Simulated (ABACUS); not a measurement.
**ZrO2 under changes of volume**

One of the cells (11.730 Å³/atom); the others are scaled copies at fixed shape and fractional positions:

```
Zr O
1.0
     5.14870    0.00000    0.00000
     0.00000    5.20230    0.00000
    -0.84776    0.00000    5.25516
Zr O
4 8
Direct
  0.27620 0.46030 0.70900
  0.72380 0.96030 0.79100
  0.72380 0.53970 0.29100
  0.27620 0.03970 0.20900
  0.06940 0.16850 0.84630
  0.93060 0.66850 0.65370
  0.93060 0.83150 0.15370
  0.06940 0.33150 0.34630
  0.44900 0.74410 0.97920
  0.55100 0.24410 0.52080
  0.55100 0.25590 0.02080
  0.44900 0.75590 0.47920
```

- Program: ABACUS 3.10.1
- Functional: PBE
- Potentials or basis: PseudoDojo NC SR 0.4.1 PBE standard
- Cutoff: 1143 eV
- Density cutoff: 4572 eV
- Basis: plane waves
- k mesh: 5 × 5 × 5
- Occupations: fermi-dirac, width 0.05 eV
- Spin: no spin polarisation

```tsv
volume (Å³/atom)	energy over the lowest point (meV/atom)	pressure (GPa)	gap on the mesh (eV)	largest force (eV/Å)
11.026	58.58	21.5	3.93	0.448
11.261	31.70	15.2	3.85	0.310
11.495	?	?	?	?
11.730	3.22	4.5	3.69	0.138
11.965	0.00	-0.1	3.62	0.177
12.199	3.18	-4.2	3.55	0.262
12.434	12.13	-8.0	3.48	0.355
```

What does the run at 11.495 Å³/atom give?

Energy over the lowest point 13.53 meV/atom; pressure 9.6 GPa; gap on the mesh 3.77 eV; largest force 0.195 eV/Å.

Worked out: A Birch-Murnaghan fit of order 3 (a polynomial in V^(-2/3)) to the other rows has its minimum at 11.96 Å³/atom with B0 = V·E''(V) = 223 GPa and B' = 4.2 at fixed shape and positions, which overstates the stiffness. It gives 13.57 meV/atom at 11.495 Å³/atom, against the run's 13.53, and -dE/dV = 9.6 GPa, against 9.6. A straight line through the other rows of the gap, of slope -3.75 eV per unit of ln V, gives 3.77 eV, against the run's 3.77.

Energies are extrapolated to zero smearing.

Caveats: there are fewer bands than atomic start orbitals, so a level may be missed at k points of high symmetry; an odd mesh through Γ misses points on the zone boundary, where band edges often lie. Spin-orbit coupling on Zr is left out.

Time and hardware: 7 timed runs behind this (PBE equation of state; inputs of 12 atoms) needed 2.6 to 3.2 min of wall time each (median 2.8 min), on 4 MPI ranks of AMD EPYC 7R43 (Zen 3). Launch command: `OMP_NUM_THREADS=1 mpirun -np 4 abacus > log`. The hosts were shared with other jobs, which can slow a run.
